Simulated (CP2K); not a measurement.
MnSb under changes of volume

One of the cells (21.552 Å³/atom); the others are scaled copies at fixed shape and fractional positions:

```
Sb Mn
1.0
     4.15000    0.00000    0.00000
    -2.07500    3.59401    0.00000
     0.00000    0.00000    5.78000
Sb Mn
2 2
Direct
  0.66667 0.33333 0.75000
  0.33333 0.66667 0.25000
  0.00000 0.00000 0.50000
  0.00000 0.00000 0.00000
```

* Program: CP2K 2026.2
* Functional: PBEsol
* Potentials or basis: POTENTIAL_UZH Sb GTH-PBE-q5; GTH_POTENTIALS Mn GTH-PBE-q15; TZVP-MOLOPT-PBE-GTH, TZVP-MOLOPT-SR-GTH basis
* Density cutoff: 6803 eV
* k mesh: 7 × 7 × 5
* Occupations: fermi-dirac, width 0.05 eV
* Spin: collinear spin, ferromagnetic start
* Starting moments: [0.0, 0.0, 4.0, 4.0] μB

```csv
volume (Å³/atom),energy over the lowest point (meV/atom),pressure (GPa),moment (μB per cell)
20.259,0.00,-0.1,6.54
20.690,1.97,-1.4,6.66
21.121,7.20,-2.4,6.79
21.552,?,?,?
21.983,25.45,-4.3,7.04
22.414,37.85,-5.1,7.15
22.845,52.38,-5.8,7.24
```

What does the run at 21.552 Å³/atom give?

Energy over the lowest point 15.13 meV/atom; pressure -3.4 GPa; moment 6.92 μB per cell.

Worked out: A Birch-Murnaghan fit of order 3 (a polynomial in V^(-2/3)) to the other rows has its minimum at 20.21 Å³/atom, just outside them, with B0 = V·E''(V) = 62 GPa and B' = 4.6 at fixed shape and positions, which overstates the stiffness. It gives 15.07 meV/atom at 21.552 Å³/atom, against the run's 15.13, and -dE/dV = -3.4 GPa, against -3.4. A parabola through the other rows of the moment, of slope 0.276 μB per Å³/atom there, gives 6.92 μB, against the run's 6.92.

Energies are extrapolated to zero smearing.

Caveats: the potentials were made for another functional, which shifts forces and pressure; the basis of atomic orbitals isn't converged, which shifts pressures, moduli and gaps; only a ferromagnetic start was run, and an antiferromagnetic order may lie lower in energy.

Time and hardware: 7 timed runs behind this (PBEsol single point; inputs of 4 atoms) took 31 to 61 s of wall time each (median 56 s), on 3 MPI ranks of Arm Neoverse V2. Launch command: `OMP_NUM_THREADS=1 mpirun -n 3 cp2k.psmp -i mnsb_eos.inp -o mnsb_eos.out`. The hosts were shared with other jobs, which can slow a run.
